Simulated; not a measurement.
InCu2: do energies and stresses tell the same story?

Level of theory: DFT r2SCAN, scalar-relativistic, plane waves, PAW.

Cutoff 500 eV; k points 12×12×8 on the computed 6-atom cell (Γ-centred); Gaussian smearing, width 0.10 eV; no spin polarisation.

Relaxed cell: P6_3/mmc, a = 4.414 Å, b = 4.414 Å, c = 5.287 Å, α = 90.00°, β = 90.00°, γ = 120.00°, 6 atoms in the primitive cell. Whether it is the stable form of this composition wasn't checked.

Energies at zero smearing and pressures from the stress tensor, at volumes with shape and atoms relaxed:
| V (Å³/atom) | E − E(first) (meV/atom) | P (GPa) |
| --- | --- | --- |
| 13.086 | 0.00 | 20.34 |
| 13.532 | -47.19 | 13.78 |
| 13.978 | -77.70 | 8.32 |
| 14.424 | -94.32 | 3.78 |
| 14.870 | -99.39 | 0.00 |
| 15.316 | -94.85 | -3.14 |
| 15.762 | -82.34 | -5.74 |
| 16.357 | -55.65 | -8.49 |

Q: Check P = −dE/dV between neighbouring volumes, and get the bulk modulus from the pressures alone.

A: With 1 eV/Å³ = 160.2 GPa:
```json
{"middle V (Å³/atom)": "13.309", "−ΔE/ΔV (GPa)": "16.949", "mean P (GPa)": "17.061"}
{"middle V (Å³/atom)": "13.755", "−ΔE/ΔV (GPa)": "10.956", "mean P (GPa)": "11.051"}
{"middle V (Å³/atom)": "14.201", "−ΔE/ΔV (GPa)": "5.969", "mean P (GPa)": "6.051"}
{"middle V (Å³/atom)": "14.647", "−ΔE/ΔV (GPa)": "1.822", "mean P (GPa)": "1.889"}
{"middle V (Å³/atom)": "15.093", "−ΔE/ΔV (GPa)": "-1.630", "mean P (GPa)": "-1.572"}
{"middle V (Å³/atom)": "15.539", "−ΔE/ΔV (GPa)": "-4.492", "mean P (GPa)": "-4.440"}
{"middle V (Å³/atom)": "16.060", "−ΔE/ΔV (GPa)": "-7.190", "mean P (GPa)": "-7.114"}
```

The two differ by 0.11 GPa at most. The mean of two end pressures misses the average over a step by about ΔV² P″/12, up to 0.10 GPa here; with that taken off 0.01 GPa remains. Around V = 14.870 Å³/atom, the two neighbours give B = −V ΔP/ΔV = 14.870 × 6.92 / 0.892 = 115.4 GPa, against B0 = 114.5 GPa from the Birch–Murnaghan fit of the energies.

Wall-clock times with 6 atoms in the input, where recorded: r2SCAN fixed-volume relaxation (7 runs), 1.8 to 2.9 min each on one thread of Intel Xeon Platinum 8259CL (Skylake/Cascade Lake); r2SCAN single point, 3.4 min on one thread of Intel Xeon Platinum 8259CL (Skylake/Cascade Lake); r2SCAN cell relaxation, 4.9 min on one thread of Arm Neoverse V1. Launch command: `dft run input.yaml --threads 1 --pin off --max-ram 2560MiB --backend cpu --events-out ev --progress --plain --runs-dir out`. This isn't a like-for-like benchmark. The hosts were shared with other jobs. The program was a development build.
